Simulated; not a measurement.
Runs of the program on TiSe2. The structure is trigonal, space group P-3m1 (No. 164). The conventional cell has a = 3.536 Å, b = 3.536 Å, c = 6.004 Å, α = 90.00°, β = 90.00°, γ = 120.00°. Around Se (site symmetry 3m) lie 3 Ti at 2.55 Å. Ti (site symmetry -3m) has 6 Se at 2.55 Å as nearest neighbours.

```csv
task,level,potentials or basis,spin,U,fixed moment (μB),cell,k mesh,cutoff (eV),smearing,search for lower states,start of the occupations,double counting,hubbard projectors,empty bands summed for spectra up to,basis error allowed,other keys,mesh quality,gap on the mesh (eV),pressure (GPa),moment (μB),V0 of scaled cells (Å³/atom),B0 (GPa),largest force (eV/Å)
single point,revPBE+D4,all-electron PAW datasets made for the crystal,"collinear, program default start, total moment locked",-,0.0,as given,-,340,fermi-dirac 0.025 eV,off,-,-,-,-,-,-,not flagged,-,-,-,-,-,0.12
equation of state,BLYP+D3(BJ)+ATM,"all-electron LAPW, scalar-relativistic",off,-,-,as given,9 × 9 × 5,-,fermi-dirac 0.1 eV,-,-,-,-,-,0.0005 eV/atom,-,not flagged,-,-,-,21.43,85,-
optical spectrum,PBE+U,"all-electron LAPW, point nuclei",off,Ti d U = 6.2 eV,-,as given,-,270,gaussian 0.01 eV,-,auto,fll,atomic,8 eV,0.001 eV/atom,-,not flagged,0.96,-,-,-,-,-
equation of state,RPBE+D4+U,"all-electron LAPW, scalar-relativistic",off,Ti d U = 4 eV,-,as given,9 × 9 × 5,-,gaussian 0.05 eV,-,auto,fll,ortho-atomic,-,0.002 eV/atom,-,not flagged,-,-,-,22.40,77,-
single point,PBE,"all-electron LAPW, scalar-relativistic",off,-,-,as given,4 × 4 × 2,248,fermi-dirac 0.02 eV,-,-,-,-,-,0.002 eV/atom,-,coarse,none,1.4,-,-,-,(c)
single point,r2SCAN+D3(BJ)+ATM,all-electron PAW datasets made for the crystal,off,-,-,as given,9 × 9 × 5,340,fermi-dirac 0.025 eV,-,-,-,-,-,-,-,not flagged,none,(b),-,-,-,0.15
projected density of states,BLYP,"all-electron LAPW, Dirac moment of small components","collinear, ferromagnetic start",-,-,"atoms moved at random, drawn with an rms of 0.15 Å",9 × 9 × 5,270,gaussian 0.1 eV,off,-,-,-,-,0.002 eV/atom,-,not flagged,-,7.5,0.00,-,-,0.63
single point,PBE,"all-electron LAPW, scalar-relativistic",off,-,-,as given,4 × 4 × 2,236,fermi-dirac 0.03 eV,-,-,-,-,-,0.003 eV/atom,-,coarse,none,1.4,-,-,-,(a)
relaxation of the atoms,PBE+U,"all-electron LAPW, scalar-relativistic","non-collinear, ferromagnetic start",Ti d U = 8 eV,-,atoms relaxed from: cell strained at random,7 × 7 × 4,-,tetrahedron-uncorrected,-,auto,amf,atomic,-,0.0005 eV/atom,scf.occupations.width = left out; …,not flagged,0.69,7.5,0.00,-,-,0.01
```

Problem. Fill in the values left out.

Solution. (a) 0.19; (b) -0.3; (c) 0.20.

Caveats: some runs use coarse meshes; U is the effective U less J, on atomic orbitals that reach past the spheres (some runs); this functional lacks dispersion, which binds the layers, so the pressure and a relaxed spacing across them are unreliable (some runs); the cell was scaled at fixed shape and fractional positions, which overstates the stiffness of a crystal with free parameters, most of all of layers and chains (some runs); the starting moments weren't kept (some runs); the total moment is fixed, so each spin has its own Fermi level (some runs); local fields are left out (some runs); independent-particle spectra lack excitons (some runs).

A k mesh can miss the band edges, and the runs leave out spin-orbit coupling on Se.

A gap of «none» marks a metal or a gap under the smearing width.

The runs don't all hold the same shells in valence.

Run times: 9 timed runs behind this (inputs of 3 atoms) took 2 s to 16 min of wall time each (median 35 s), on 2 threads of Arm Neoverse V2. Among them: PBE single point (2 runs), 2 to 2.3 s each; revPBE+D4 single point, 15 s; RPBE+D4+U equation of state, 94 s; PBE+U relaxation, 16 min. Launch command of the longest: `dft run input.yaml --threads 2 --pin off --max-ram 6144MiB --backend cpu --events-out ev --progress --plain --runs-dir out`. The times give a sense of scale, and aren't a controlled comparison. The hosts were shared with other jobs. The program was a development build.
